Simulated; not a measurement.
Something may be wrong with this calculation of NbRu.

File input.yaml:

```yaml
crystal:
  lattice:
    - [5.6691783, -0.11338357, 0.0]
    - [-0.11338357, 5.6691783, 0.0]
    - [0.0, 0.0, 6.38727422]
  atoms:
    - { symbol: Ru, position: [0.5, 0.5, 0.5] }
    - { symbol: Nb, position: [0.0, 0.0, 0.0] }
hamiltonian:
  xc: pbesol
  pseudopotentials: { kind: paw }
kpoints:
  mp_grid: { grid: [7, 7, 7] }
  band_path:
    path:
      - [[0.0, 0.0, 0.0], [0.4807766244, 0.4807766244, 0.0], [0.0, 0.5, 0.0], [0.0, 0.5, 0.5], [0.4807766244, 0.4807766244, 0.5], [0.0, 0.0, 0.5], [0.0, 0.0, 0.0], [-0.5, 0.5, 0.0], [-0.4807766244, 0.5192233756, 0.0], [-0.4807766244, 0.5192233756, 0.5], [-0.5, 0.5, 0.5], [-0.5, 0.5, 0.0]]
      - [[0.0, 0.0, 0.5], [-0.5, 0.5, 0.5]]
    npoints: 14
scf:
  occupations: { method: fermi_dirac, width: 0.05 }
  n_extra_bands: 6
  max_iter: 100
output:
  forces: true
  stress: true
  eigenvalues: true
  fatbands: false
```

Potentials or basis: built-in PAW.

Run with:

```sh
$ dft run input.yaml --threads 2 --pin off --max-ram 5632MiB --backend cpu --events-out ev --progress --plain --runs-dir out
```

Output:

```text
Warning: RAYON_NUM_THREADS=2 ignored (pool sized by the plan → 2); use --threads N
[... 1 line left out ...]
Engine: dft, x86_64-unknown-linux-gnu
Pseudopotentials: kind: paw
Pseudopotential: Ru, paw, valence charge 16, recommended cutoff 420 eV (normal), Ru.paw
Pseudopotential: Nb, paw, valence charge 13, recommended cutoff 420 eV (normal), Nb.paw
Functional definition: PBEsol
  exchange = pbesol_x
  correlation = pbesol_c
Crystal: 2 atoms, lattice volume = 205.202 Å³
Basis set: ecut = 420 eV, 4041 PW (Γ), exchange–correlation on 80×80×90 points (8 copies of the dense FFT grid, shifted against one another)
Bands: 21, of which v1, the nominal top of the filled ones, is band 15 counted from 1 (14 counted from 0)
Symmetry: 8 space group operations
Space group: Cmmm (ITA 65), of the structure as read, at distance tolerance 5.9e-5 Å
k-points: 64 of 343
Non-local potential: Ru, projectors of the file, l = 0: 3, l = 1: 2, l = 2: 2, l = 3: 1
Non-local potential: Nb, projectors of the file, l = 0: 3, l = 1: 2, l = 2: 2, l = 3: 1
PAW form: soft (Blöchl's): semilocal exchange-correlation on the pseudo side does not see the compensation charge
PAW frozen core: Ru, regenerated for the run's functional, and the local potential with it (the file was generated under x = pbe(κ = 0.804, μ = 0.2195149727645171), c = pbe(β = 0.06672455060314922))
PAW frozen core: Nb, regenerated for the run's functional, and the local potential with it (the file was generated under x = pbe(κ = 0.804, μ = 0.2195149727645171), c = pbe(β = 0.06672455060314922))
PAW one-centre angular grid: Ru, 590 points (default); XC on 64 Gauss nodes
[... 33 lines left out ...]
Fermi energy:    -0.264991 eV
--- Per-component energies (eV) ---
  E_band       = -701.830402
  E_kinetic    = 896.838498
  E_local      = -4739.182666  (includes V_loc(G=0)·N_el)
  E_nonlocal   = 483.186547
  E_hartree    = 1710.012116
  E_xc         = -343.848086
  E_vxc        = -424.303772  (∫ρ·V_xc dr)
  E_paw        = -6422.671963  (= ΣΔE_a)
  E_vpaw       = -338.386461  (= ΣTr[D̂ρ^β])
  E_aug_tail   = -0.000192  (compensation charges beyond the density's cutoff)
  E_ewald      = -1878.578513
  E_core_change = 0.442005  (= ΣΔE_core)
  E_smearing   = -0.332382  (= −TS)
  E_closure    = -0.000000  (closes the sum)
  Σ components = -10294.134636   (vs F -10294.134636, Δ=0.00e0)
--- Forces (eV/Å), atoms counted from 1 ---
  atom   1  Ru     0.00000000    -0.00000000    -0.00000000
  atom   2  Nb    -0.00000000     0.00000000     0.00000000
  max |Σ_I F_I| component: 1.00e-28 eV/Å
--- Stress (GPa, compression-positive) ---
       -3.436398      -0.148818       0.000000
       -0.148818      -3.436398      -0.000000
        0.000000      -0.000000      -3.454496
  P = ⅓ Tr σ = -3.4424 GPa (-34.424 kbar)
[... 6 lines left out ...]
```

**Question.** Diagnose the run.

**Answer.** Self-consistency was reached. The input holds a flaw that was put in on purpose: a lattice typed in bohr (crystal.lattice = [[5.6691783, -0.11338357, 0.0], [-0.11338357, 5.6691783, 0.0], [0.0, 0.0, 6.38727422]]). The program doesn't stop on it, so the numbers can't be trusted though the run ends normally.

Time and hardware: the PBEsol band structure behind this (2 atoms in its input) needed 13 s on 2 threads of Intel Xeon 6975P-C (Granite Rapids), with a peak memory of 0.67 GiB. The host was shared, so the time is rough. The program was a development build.
